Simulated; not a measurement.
# E(q) of MnAu (Pm-3m)

```
Mn Au
1.0
     3.20776    0.00000    0.00000
     0.00000    3.20776    0.00000
     0.00000    0.00000    3.20776
Mn Au
1 1
Direct
  0.50000 0.50000 0.50000
  0.00000 0.00000 0.00000
```

The geometry is a structure from the Materials Project, held fixed and not relaxed.

Functional, mesh and filling: PBE, 10×10×10 k mesh, Fermi–Dirac smearing of 0.03 eV. PAW means the program on its default frozen-core files; LAPW is all-electron LAPW. Site moments are integrated in spheres about the atoms, whose radii differ between the methods. Start moments of the first PAW run (μB): Mn1 4.

Flat spirals without spin–orbit coupling: moments start in the xy plane and turn about z by q·R from cell to cell, and their directions inside a cell are free. q runs from Γ to X = (0.000, 0.500, 0.000) in reciprocal cell vectors. Energies count from each method's run at q = 0. Each q is a vector of the k mesh, and the mesh is shifted by q/2 where needed, so that both spin components are sampled on the same points as at q = 0. In the program a GGA is taken by the program's default for non-collinear spins.

```tsv
fraction of Γ–X	q (1/Å)	ΔF PAW (meV/cell)	ΔF LAPW (meV/cell)	largest moment, PAW (μB)
0.000	0.000	0.0	0.0	3.97
0.200	0.196	?	–	3.95
0.400	0.392	-35.3	–	3.94
0.600	0.588	-71.7	-71.7	3.94
0.800	0.783	?	–	3.93
1.000	0.979	-110.8	-110.8	3.93
```

Q: Give the missing entry: row "0.800", column "ΔF PAW (meV/cell)".

A: -100.4.

Q: Fill in "ΔF PAW (meV/cell)" for the row "0.200".

A: -12.7.

The lowest point lies at 1.000 of the way, 110.8 meV/cell under q = 0, so the antiferromagnetic state at the zone boundary wins along this line.

Q: The line ends at half a reciprocal vector. Fit ΔF(f) = A₁(1 − cos πf) + A₂(1 − cos 2πf) to the PAW points, leaving out f = 0.600. What does it give?

A: A₁ = -55.6 and A₂ = +1.0 meV/cell, with a worst miss of 2.8 meV. At f = 0.600 the fit gives -70.9 meV against the computed -71.7. In a Heisenberg model A₁ and A₂ sum the couplings to the first and second lattice planes normal to q.

The runs typed with the search for lower states off end where their start leads. Spin–orbit coupling is left out although heavy atoms are present. The magnetic state is the one that this cell and start allow. It needn't be the compound's measured order, which may need a larger cell or be absent.

Run times: 9 timed runs behind this (inputs of 2 atoms) took 21 s to 4.7 min of wall time each (median 50 s), on 2 threads of Arm Neoverse V2. Launch command: `dft run input.yaml --threads 2 --pin off --max-ram 5120MiB --backend cpu --events-out ev --progress --plain --runs-dir out`. The hosts were shared with other jobs. The program was a development build.
